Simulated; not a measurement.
## Gd₂Mo₂C₃ under several functionals and dispersion corrections (calculated)

Starting cell:

```xyz
7
Lattice="5.9401 -1.6803 -0.0141 5.9401 1.6803 -0.0141 -2.2736 0.0000 5.2896" Properties=species:S:1:pos:R:3 pbc="T T T"
Gd    4.2410    0.0000    0.9433
Gd    5.3656    0.0000    4.3181
Mo    1.1428    0.0000    1.7129
Mo    8.4637    0.0000    3.5485
C     1.3055    0.0000    3.8574
C     8.3010    0.0000    1.4040
C     0.0000    0.0000    0.0000
```

Plane waves and PAW, scalar-relativistic (no spin–orbit coupling), 8×8×4 k-mesh. Spin-polarised, started with antiparallel moments of up to 7.6 μB. In the setting of the table the starting cell (space group C2/m) has 6.173 × 6.173 × 5.758 Å, angles 112.5 / 112.5 / 31.6°. Each functional was followed to zero pressure with shape and atoms relaxed, then fitted over four more volumes within ±4 % of it.

Problem. What cell, stiffness and gap does each give?

Solution. 
```json
{"functional": "PBE + D4 +U (Gd: 6.0 eV)", "V0 (Å³/atom)": "14.87", "cell": "6.149 × 6.149 × 5.730 Å, angles 112.4 / 112.4 / 31.5°", "B0 (GPa)": "157", "B′ from the pressures": "4.3", "gap on the mesh": "zero (metallic on this mesh)", "largest moment in an atom's sphere (μB)": "6.94, antiparallel", "cutoff (eV)": "420"}
{"functional": "LDA +U (Gd: 6.0 eV)", "V0 (Å³/atom)": "14.48", "cell": "6.091 × 6.091 × 5.682 Å, angles 112.3 / 112.3 / 31.5°", "B0 (GPa)": "167", "B′ from the pressures": "4.3", "gap on the mesh": "zero (metallic on this mesh)", "largest moment in an atom's sphere (μB)": "6.92, antiparallel", "cutoff (eV)": "420"}
```

The volumes span 2.7 %, from LDA +U (Gd: 6.0 eV) to PBE + D4 +U (Gd: 6.0 eV); the larger cell is the softer one (157 against 167 GPa). Of 3 runs of this kind 1 is left out: 1 is in doubt (a loose fit, a gap or moment that comes and goes along the fit, no cell at zero pressure, a state that may not be the lowest or a known fault).

Caveats: filled bands differ between k-points; not tested for a lower state; one pattern of opposed moments was run, and the real order may differ; state of the open shells carried from another run.

Points behind the fit for LDA +U (Gd: 6.0 eV):

| V (Å³/atom) | E − Emin (meV/atom) | P (GPa) |
| --- | --- | --- |
| 13.898 | 12.98 | 7.45 |
| 14.188 | 3.13 | 3.53 |
| 14.477 | 0.00 | -0.01 |
| 14.767 | 2.91 | -3.17 |
| 15.056 | 11.27 | -6.04 |

Both functionals describe the same metallic carbide with large local moments on Gd, and differ mainly in how tightly it is bound. LDA gives the smaller cell, in line with its usual overbinding. The cell edges shrink by similar fractions and the angles barely move, so the contraction is nearly uniform rather than concentrated in one weak direction. With B′ at 4.3 in both fits, the smaller volume is by itself enough to account for the higher LDA bulk modulus, and no different bonding picture is needed.

The moments, 6.94 and 6.92 μB, fit trivalent Gd with a half-filled 4f shell, which is compact and takes little part in bonding, hence their insensitivity to the functional. The stiffness probably comes largely from covalent Mo 4d–C 2p bonding, with Mo 4d and some Gd 5d states carrying the metallic character. Because the exchange-correlation functional and the dispersion term change together, the volume difference can't be divided between them.

Run times: 15 of the runs behind this (inputs of 7 atoms) needed 4.5 to 96 s of wall time each (median 89 s), on 8 threads of Arm Neoverse V2. For example: PBE+U single point (2 runs), 4.5 to 11 s each; PBE+U fixed-volume relaxation, 52 s; LDA+U fixed-volume relaxation (6 runs), 52 to 96 s each. Launch command: `dft run input.yaml --threads 8 --pin off --max-ram 12288MiB --backend cpu --events-out ev --progress --plain --runs-dir out`. Each time covers all that its run computed. The hosts were shared, and the program was a development build.
